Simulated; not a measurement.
Level of theory: DFT PBE, scalar-relativistic, plane waves, PAW. Settings: cutoff 420 eV, Γ-centred meshes spaced at most about 0.3 Å⁻¹ (2π included), Gaussian smearing. No spin polarisation.

These are static total energies at zero pressure.

Two relaxed structures of BiBr₃:

A.

```
Bi Br
1.0
     7.80450    0.00000    0.00000
     0.00000    7.80450    0.00000
     0.00000    0.00000    5.99813
Bi Br
2 6
Cartesian
  3.9022 0.0000 0.2071
  0.0000 3.9022 5.7910
  6.4567 6.4567 0.0000
  5.2501 2.5544 0.0000
  3.9022 0.0000 2.8636
  1.3478 1.3478 0.0000
  2.5544 5.2501 0.0000
  0.0000 3.9022 3.1345
```

B.

```
Bi Br
1.0
     3.69818   -6.41436    0.00000
     3.69818    6.41436    0.00000
    -2.41596    0.00000    7.31144
Bi Br
2 6
Direct
  0.83371 0.16629 0.00000
  0.16629 0.83371 0.00000
  0.21338 0.21338 0.23152
  0.78661 0.78661 0.76848
  0.57404 0.93462 0.22898
  0.06538 0.42596 0.77102
  0.42596 0.06538 0.77102
  0.93462 0.57404 0.22898
```

Question: Which would you expect to be lower, and how large is the difference?

Answer: B is lower, by 108 meV/atom. A has space group P42_12 (No. 90), 45.7 Å³/atom and a gap of 1.51 eV on its mesh; B has space group C2/m (No. 12), 43.4 Å³/atom and a gap of 2.89 eV. Counting Br atoms around Bi (those within 1.25 times the shortest such distance or 1.15 times the sum of covalent radii, 1.27 where that leaves under three; a plus sign parts nearer from farther groups), A has Bi 1+4 and B has Bi 6. In A, Bi is surrounded by 1 Br at 2.66 Å, 4 Br at 2.90 Å and 1 Br at 3.34 Å; around Br on a site of symmetry 2 lie 2 Bi at 2.90 Å; around Br on a site of symmetry 4 lie 1 Bi at 2.66 Å and 1 Bi at 3.34 Å. In B, Bi is surrounded by 6 Br at 2.91 Å; Br on a site of symmetry m has 2 Bi at 2.91 Å; around Br on a site of symmetry 1 lie 2 Bi at 2.91 Å. Origin: A, invented; B, reached from a cell as deposited in COD, among other starts.

Weakly bound directions are ill-defined at this level, which has no dispersion term (C2/m), and this can change margins and order among such cells. Spin–orbit coupling, which can matter for Bi, is left out. Kohn–Sham gaps at this level usually fall short of measured ones. The missing spin–orbit coupling can work the other way here. Cells relaxed within their symmetry can be saddle points.
